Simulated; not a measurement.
**AlGaP2: zone-centre modes**

Method: DFT PBE, scalar-relativistic, plane waves, PAW. Settings: plane waves to 420 eV, k-mesh 6×6×6 (Γ-centred), Gaussian smearing 0.05 eV. No spin polarisation.

The starting cell (relaxed at this level; it needn't be the usual structure):

```
Al Ga P
1.0
     3.89608    3.89608    0.00000
     3.89608   -3.89608    0.00000
    -3.89608    0.00000   -5.50200
Al Ga P
2 2 4
Direct
  0.25000 0.75000 0.50000
  0.75000 0.25000 0.50000
  0.00000 0.00000 0.00000
  0.50000 0.50000 0.00000
  0.62442 0.12442 0.74884
  0.12442 0.62442 0.74884
  0.87558 0.87558 0.25116
  0.37558 0.37558 0.25116
```

Harmonic modes by finite displacements of 0.02 Å, without the LO–TO term. The cell doubles the primitive one, so its zone centre also holds the primitive cell's point q = (1/2, 1/2, 1/2).

(1) At this geometry, is the structure stable against these modes?

(2) List the wavenumbers in cm⁻¹.

## Answers

(1) Yes: no mode is imaginary beyond 10 cm⁻¹, and only the three translations lie near zero.

(2) 0, 0, 0, 116, 123, 123, 154, 154, 179, 271, 271, 289, 304, 323, 334, 334, 347, 365, 392, 392, 420, 422, 424, 424.

Cost: 1 run of about 2.6 core-minutes, on Intel Xeon Platinum 8223CL (Skylake/Cascade Lake) (shared hosts).